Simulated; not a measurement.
**Bands of RbAu**

```
Rb Au
1.0
     4.09800    0.00000    0.00000
     0.00000    4.09800    0.00000
     0.00000    0.00000    4.09800
Rb Au
1 1
Direct
  0.50000 0.50000 0.50000
  0.00000 0.00000 0.00000
```

Atom numbers follow the list: Rb1, Au2.

The cell is a measured one (Crystallography Open Database entry 1517938); the temperature and pressure of the measurement aren't taken into account, and nothing was relaxed.

No spin–orbit coupling, which matters for the heavy atoms here.

These are results of DFT, PBE, all-electron LAPW, scalar-relativistic, not measurements.

Sampling and basis: a Γ-centred 9×9×9 k mesh, Fermi–Dirac smearing of 0.05 eV, basis error target 1 meV/atom, no spin polarisation.

Points in fractions of the reciprocal vectors of this cell: Γ (0, 0, 0), X (0, 0.5, 0), M (0.5, 0.5, 0), R (0.5, 0.5, 0.5). The path joins them by straight lines in the order Γ–X–M–Γ–R–X–R–M; legs that retrace an earlier one aren't tabulated. Energies are in eV from the top of the valence band.

**Question.** Metal or insulator at this level of theory?

**Answer.** An insulator or semiconductor: gap 0.23 eV, indirect from R (0.5, 0.5, 0.5) to X (0, 0.5, 0) (so small a gap may close at points that the mesh and path miss).

**Question.** Tabulate bands 25 to 32, counted from the lowest band of the run, along the path.

**Answer.** 
| k (1/Å) | point | band 25 | band 26 | band 27 | band 28 | band 29 | band 30 | band 31 | band 32 |
| --- | --- | --- | --- | --- | --- | --- | --- | --- | --- |
| 0.00 | Γ | -3.06 | -3.06 | -2.56 | -2.56 | -2.56 | 4.67 | 4.67 | 6.32 |
| 0.11 |  | -3.06 | -3.04 | -2.56 | -2.56 | -2.56 | 4.51 | 4.67 | 6.18 |
| 0.22 |  | -3.04 | -2.98 | -2.57 | -2.57 | -2.55 | 3.94 | 4.67 | 5.95 |
| 0.33 |  | -3.02 | -2.87 | -2.59 | -2.59 | -2.55 | 3.08 | 4.66 | 5.63 |
| 0.44 |  | -3.00 | -2.66 | -2.60 | -2.60 | -2.54 | 2.16 | 4.65 | 5.33 |
| 0.55 |  | -2.96 | -2.61 | -2.61 | -2.53 | -2.28 | 1.29 | 4.64 | 5.09 |
| 0.66 |  | -2.88 | -2.62 | -2.62 | -2.53 | -1.83 | 0.56 | 4.64 | 4.94 |
| 0.77 | X | -2.85 | -2.62 | -2.62 | -2.52 | -1.58 | 0.23 | 4.64 | 4.88 |
| 0.88 |  | -2.84 | -2.65 | -2.63 | -2.54 | -1.59 | 0.32 | 4.69 | 4.76 |
| 0.99 |  | -2.77 | -2.71 | -2.65 | -2.57 | -1.59 | 0.58 | 4.43 | 4.85 |
| 1.10 |  | -2.79 | -2.67 | -2.65 | -2.61 | -1.57 | 0.96 | 3.97 | 5.04 |
| 1.20 |  | -2.87 | -2.70 | -2.66 | -2.52 | -1.53 | 1.44 | 3.47 | 5.14 |
| 1.31 |  | -2.94 | -2.72 | -2.70 | -2.40 | -1.45 | 1.95 | 3.03 | 5.04 |
| 1.42 |  | -2.98 | -2.74 | -2.73 | -2.33 | -1.37 | 2.39 | 2.70 | 4.78 |
| 1.53 | M | -3.00 | -2.74 | -2.74 | -2.31 | -1.33 | 2.59 | 2.59 | 4.63 |
| 1.69 |  | -2.97 | -2.73 | -2.72 | -2.35 | -1.41 | 2.38 | 2.67 | 4.90 |
| 1.84 |  | -2.89 | -2.71 | -2.66 | -2.47 | -1.70 | 2.18 | 2.90 | 5.28 |
| 2.00 |  | -2.81 | -2.67 | -2.62 | -2.60 | -2.16 | 2.38 | 3.24 | 5.37 |
| 2.15 |  | -2.87 | -2.79 | -2.63 | -2.56 | -2.54 | 3.02 | 3.65 | 5.29 |
| 2.31 |  | -2.99 | -2.93 | -2.59 | -2.58 | -2.55 | 3.92 | 4.08 | 5.26 |
| 2.46 |  | -3.04 | -3.03 | -2.57 | -2.57 | -2.55 | 4.48 | 4.56 | 5.72 |
| 2.62 | Γ | -3.06 | -3.06 | -2.56 | -2.56 | -2.56 | 4.67 | 4.67 | 6.32 |
| 2.81 |  | -3.02 | -3.02 | -2.57 | -2.57 | -2.55 | 4.49 | 4.49 | 5.33 |
| 3.00 |  | -2.92 | -2.92 | -2.61 | -2.61 | -2.55 | 4.10 | 4.10 | 4.18 |
| 3.19 |  | -2.78 | -2.78 | -2.65 | -2.65 | -2.46 | 3.59 | 3.59 | 3.67 |
| 3.38 |  | -2.69 | -2.69 | -2.62 | -2.62 | -1.91 | 2.95 | 2.95 | 3.74 |
| 3.57 |  | -2.72 | -2.72 | -2.47 | -2.47 | -1.26 | 2.29 | 2.29 | 3.54 |
| 3.76 |  | -2.73 | -2.73 | -2.35 | -2.35 | -0.54 | 1.81 | 1.81 | 2.43 |
| 3.95 | R | -2.73 | -2.73 | -2.30 | -2.30 | 0.00 | 1.63 | 1.63 | 1.63 |
| 4.10 |  | -2.73 | -2.73 | -2.35 | -2.32 | -0.39 | 1.70 | 1.77 | 2.23 |
| 4.25 |  | -2.73 | -2.72 | -2.47 | -2.38 | -0.95 | 1.84 | 2.16 | 3.38 |
| 4.41 |  | -2.72 | -2.70 | -2.62 | -2.48 | -1.32 | 1.78 | 2.73 | 4.58 |
| 4.56 |  | -2.76 | -2.71 | -2.68 | -2.59 | -1.51 | 1.40 | 3.41 | 5.27 |
| 4.72 |  | -2.77 | -2.76 | -2.65 | -2.60 | -1.57 | 0.85 | 4.10 | 5.09 |
| 4.87 |  | -2.83 | -2.67 | -2.63 | -2.55 | -1.59 | 0.40 | 4.66 | 4.75 |
| 5.03 | X | -2.85 | -2.62 | -2.62 | -2.52 | -1.58 | 0.23 | 4.64 | 4.88 |
| 6.11 | R | -2.73 | -2.73 | -2.30 | -2.30 | 0.00 | 1.63 | 1.63 | 1.63 |
| 6.22 |  | -2.73 | -2.73 | -2.33 | -2.30 | -0.22 | 1.67 | 1.67 | 1.99 |
| 6.33 |  | -2.73 | -2.73 | -2.43 | -2.30 | -0.60 | 1.79 | 1.79 | 2.77 |
| 6.44 |  | -2.74 | -2.74 | -2.59 | -2.30 | -0.91 | 1.97 | 1.97 | 3.74 |
| 6.55 |  | -2.78 | -2.74 | -2.74 | -2.31 | -1.12 | 2.18 | 2.18 | 4.83 |
| 6.66 |  | -2.94 | -2.74 | -2.74 | -2.31 | -1.24 | 2.38 | 2.38 | 5.02 |
| 6.77 |  | -2.98 | -2.74 | -2.74 | -2.31 | -1.31 | 2.53 | 2.53 | 4.73 |
| 6.88 | M | -3.00 | -2.74 | -2.74 | -2.31 | -1.33 | 2.59 | 2.59 | 4.63 |

Time and hardware: the run behind this (2 atoms in its input) took 13 s of wall time on one thread of Arm Neoverse V2. The command was `dft run input.yaml --threads 1 --pin off --max-ram 2048MiB --backend cpu --events-out ev --progress --plain --runs-dir out`. The host was shared, so the time is rough. The program was a development build.
